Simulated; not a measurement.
# Run times of several calculations on Tl₂MoO₄

Cell: 14 atoms, space group P-3m1, a = 6.182 Å, b = 6.182 Å, c = 8.310 Å, α = 90.00°, β = 90.00°, γ = 120.00°.

All runs are DFT with the program on 1 thread of Intel Xeon Platinum 8259CL CPU @ 2.50GHz (Skylake/Cascade Lake) (x86_64; 44 cores open to the job, memory cap 2.5 GiB, no GPU), a shared host.

Problem. Rank the runs by wall time, shortest first.
A. single point, r2SCAN, 500 eV, 5×5×3 k-points, smearing 0.02 eV
B. single point, PBE, 420 eV, 5×5×3 k-points, smearing 0.02 eV
C. single point, PBE with spin–orbit coupling, 420 eV, 5×5×3 k-points, smearing 0.02 eV

Solution. B (24 s, 0.79 GiB), A (65 s, 1.4 GiB), C (2.8 min, 1.6 GiB).
